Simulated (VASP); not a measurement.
Cu3Pd:

```
CELL_PARAMETERS angstrom
3.69700 0.00000 0.00000
0.00000 3.69700 0.00000
0.00000 0.00000 3.65900
ATOMIC_POSITIONS crystal
Cu 0.00000 0.50000 0.50000
Cu 0.50000 0.00000 0.50000
Cu 0.50000 0.50000 0.00000
Pd 0.00000 0.00000 0.00000
```

```yaml
Program: VASP 6.6.1
Task: relaxation of cell and atoms
Functional: PBE
Potentials_or_basis: VASP PAW PBE potentials, release 64 (Cu, Pd)
Cutoff: 600 eV
k_mesh: 6 × 6 × 6
Occupations: gaussian, width 0.1 eV
Spin: no spin polarisation
```

At the start: pressure 5.0 GPa; volume 12.50 Å³/atom.

**Question.** Where does the relaxation end?

**Answer.** Over 3 steps the energy falls by 5.6 meV/atom and the volume is 12.89 Å³/atom (+3.1 %); space group Pm-3m (No. 221, to 0.05 Å).

Step by step:
| step | energy change (eV) | largest force (eV/Å) | pressure (GPa) | volume (Å³) |
| --- | --- | --- | --- | --- |
| 1 | 0.0000 | 0.0000 | 5.02 | 50.01 |
| 2 | -0.0077 | 0.0000 | -3.47 | 52.90 |
| 3 | -0.0225 | 0.0000 | 0.05 | 51.55 |

Final structure:
```yaml
crystal:
  lattice:
    - [3.73293, 0.00000, 0.00000]
    - [0.00000, 3.73293, 0.00000]
    - [0.00000, 0.00000, 3.69909]
  atoms:
    - { symbol: Cu, position: [0.00000, 0.50000, 0.50000] }
    - { symbol: Cu, position: [0.50000, 0.00000, 0.50000] }
    - { symbol: Cu, position: [0.50000, 0.50000, 0.00000] }
    - { symbol: Pd, position: [0.00000, 0.00000, 0.00000] }
```

The PBE cell relaxation behind this (4 atoms in its input) needed 2.7 min on one MPI rank of Intel Xeon Platinum 8259CL (Skylake/Cascade Lake). The command was `mpirun -np 1 vasp_std > vasp.out`. The host was shared with other jobs, which can slow a run.
